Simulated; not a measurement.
CaH2O2: 17O NMR of the central transition

Cell: a Materials Project structure (computed, not necessarily an observed phase), atoms as given.

Space group P2_1/c (No. 14); a = 5.3953, b = 6.0390, c = 5.9524 Å, β = 104.64°.

```csv
site,Wyckoff,site symmetry,x,y,z
Ca,4e,1,0.3143,0.4298,0.6876
H5,4e,1,0.1315,0.9974,0.7001
H9,4e,1,0.2214,0.7216,0.9201
O13,4e,1,0.0737,0.1217,0.7768
O17,4e,1,0.4047,0.7385,0.9939
```

One atom of each set is listed.

Level of theory: DFT, r2SCAN, plane waves and PAW, scalar-relativistic, 500 eV cutoff, Γ-centred 4×4×4 k-points, Fermi–Dirac smearing 0.02 eV.

17O has I = 5/2 and Q = -25.58 mb (Pyykkö 2018); at 35.2 T its Larmor frequency is ν₀ = 203.3 MHz. Only the quadrupole interaction is simulated: positions count from each site's isotropic chemical shift, and J coupling is left out, as are shift anisotropy and dipolar coupling, which fast spinning averages.

The O sites: O13 (4 atoms; 1 H at 0.97 Å; also 1 H at 1.82 Å, 3 Ca at 2.40–2.48 Å); O17 (4 atoms; 1 H at 0.98 Å; also 4 Ca at 2.34–2.57 Å).

Fitted components of the simulated spectrum:

```json
{"component": "A", "|C_Q| (MHz)": "6.97", "η": "0.11"}
{"component": "B", "|C_Q| (MHz)": "8.37", "η": "0.02"}
```

Q: Which site most likely gives which component?

A: By the calculation, A is O17, B is O13. At O17 and O13 V_zz points along its bond to H (within 3°) in each case. Like point charges on the first shell alone (each adding as 1/d³) would give the same order.

A run of the calculation behind this (20 atoms in its input) needed 48 s (wall time) on one thread of Intel Xeon Platinum 8375C (Ice Lake). Command: `dft run input.yaml --threads 1 --pin off --max-ram 2560MiB --backend cpu --events-out ev --progress --plain --runs-dir out`. The host was shared, and the program was a development build.
